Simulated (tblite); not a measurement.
# How the settings of tblite move a run on ZnCl$_{2}$

Simulated with tblite 0.8.0. This is a test of settings. The cell began as a measured structure and was relaxed with r2SCAN+rVV10 in plane waves (unnamed code). All runs are without spin polarisation.

It is trigonal, R-3m (No. 166); conventional cell a = 3.535 Å, c = 17.427 Å, 20.95 Å³ an atom. Around Zn lie 6 Cl at 2.45 Å; around Cl lie 3 Zn at 2.45 Å.

The base run uses GFN2-xTB on a cluster of 81 atoms.

```python
import json
from ase import Atoms
from ase.build import make_supercell
from ase.units import Bohr, GPa, Hartree
from tblite.interface import Calculator

atoms = Atoms(['Zn', 'Cl', 'Cl'],
              cell=[[1.76726919, 1.02033334, 5.8091233], [-1.76726919, 1.02033334, 5.8091233], [0.0, -2.04066668, 5.8091233]],
              scaled_positions=[[0.0, 0.0, 0.0], [0.255124071, 0.255124071, 0.255124071], [0.744875929, 0.744875929, 0.744875929]],
              pbc=True)
cluster = make_supercell(atoms, [[3, -3, 0], [0, 3, -3], [1, 1, 1]])
calc = Calculator('GFN2-xTB', cluster.numbers, cluster.positions / Bohr, lattice=cluster.cell[:] / Bohr, periodic=cluster.pbc)
calc.set('temperature', 0.02 / Hartree)
calc.set('max-iter', 150)
res = calc.singlepoint()
levels = res.get('orbital-energies') * Hartree
nv = round(res.get('orbital-occupations').sum() / 2)
cells = len(cluster) // len(atoms)
out = {'energy_per_cell': res.get('energy') * Hartree / cells, 'homo': levels[nv - 1], 'lumo': levels[nv],
       'stress': (-res.get('virial') * Hartree / cluster.get_volume() / GPa).tolist(), 'charges': res.get('charges')[:len(atoms)].tolist(), 'electrons': 2 * nv / cells}
json.dump(out, open('results.json', 'w'))
for key, value in out.items():
    print(key, value)
```

Command: `python run.py`. It took 6 s on 1 thread of Arm Neoverse V2, with other jobs on the host, peak memory 0.14 GiB.

It converged with a gap of 5.16 eV and a pressure of -1.62 GPa (positive in compression). xTB was fitted to molecules, so gaps, charges and pressures of solids can be far off.

Each further run moved one setting: mixer-damping (damping of the charge mixer); temperature (electronic temperature in eV); cluster (size of the cluster in conventional cells). Changes are from the base run, which isn't itself converged in every setting; energies of another Hamiltonian, functional, basis or charge aren't compared, and those at a high electronic temperature are mostly its entropy term.

```json
{"setting": "mixer-damping = 0.1", "how it ended": "converged", "gap change (eV)": "0.00", "energy change (meV/atom)": "0.0", "pressure change (GPa)": "0.00", "time (s)": "6.2"}
{"setting": "mixer-damping = 0.7", "how it ended": "converged", "gap change (eV)": "0.00", "energy change (meV/atom)": "0.0", "pressure change (GPa)": "0.00", "time (s)": "6"}
{"setting": "temperature = 0.001", "how it ended": "converged", "gap change (eV)": "0.00", "energy change (meV/atom)": "0.0", "pressure change (GPa)": "0.00", "time (s)": "5.9"}
{"setting": "mixer-damping = 1.0 (poor on purpose)", "how it ended": "converged", "gap change (eV)": "0.00", "energy change (meV/atom)": "0.0", "pressure change (GPa)": "0.00", "time (s)": "5.9"}
{"setting": "cluster = 1x1x1 (poor on purpose)", "how it ended": "converged", "gap change (eV)": "-0.78", "energy change (meV/atom)": "2150.2", "pressure change (GPa)": "29.38", "time (s)": "1.2"}
```

mixer-damping = 0.1 changes nothing that matters here. mixer-damping = 0.7 changes nothing that matters here. temperature = 0.001 changes nothing that matters here. mixer-damping = 1.0 changes nothing that matters here.
